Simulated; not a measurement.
Crystal: BW2.

```
W B
1.0
    -2.78400    2.78400    2.37200
     2.78400   -2.78400    2.37200
     2.78400    2.78400   -2.37200
W B
4 2
Direct
  0.83080 0.66920 0.50000
  0.33080 0.83080 0.16160
  0.16920 0.33080 0.50000
  0.66920 0.16920 0.83840
  0.75000 0.75000 0.00000
  0.25000 0.25000 0.00000
```

Base run:

```yaml
Program: an electronic-structure code
Functional: revPBE
Potentials_or_basis: built-in PAW
Cutoff: "420 eV (not typed: the program's choice for these potentials)"
k_mesh: 5 × 5 × 5
Occupations: fermi-dirac, width 0.05 eV
Spin: no spin polarisation
```

Its results: band gap on the k mesh none (metal or under the smearing width); pressure 7.7 GPa; largest force 0.161 eV/Å.

Task: The run is repeated on the same cell with these changes: functional from revPBE to PBE. What comes out?

Result: Band gap on the k mesh none (metal or under the smearing width); pressure 4.8 GPa; largest force 0.146 eV/Å.

PBE binds more tightly than revPBE, so the same cell stands under less pressure.

Caveats: spin-orbit coupling is left out, which moves the levels of the heavy elements; the PAW data sets come from PBE, with cores solved anew for the run's functional, which leaves a small shift of forces and pressure (some runs).

Wall-clock times with 6 atoms in the input: PBE band structure, 11 s; revPBE band structure, 19 s. They ran on 2 threads of Arm Neoverse N1. The times give a sense of scale, and aren't a controlled comparison. The hosts were shared, so the times are rough. The program was a development build.
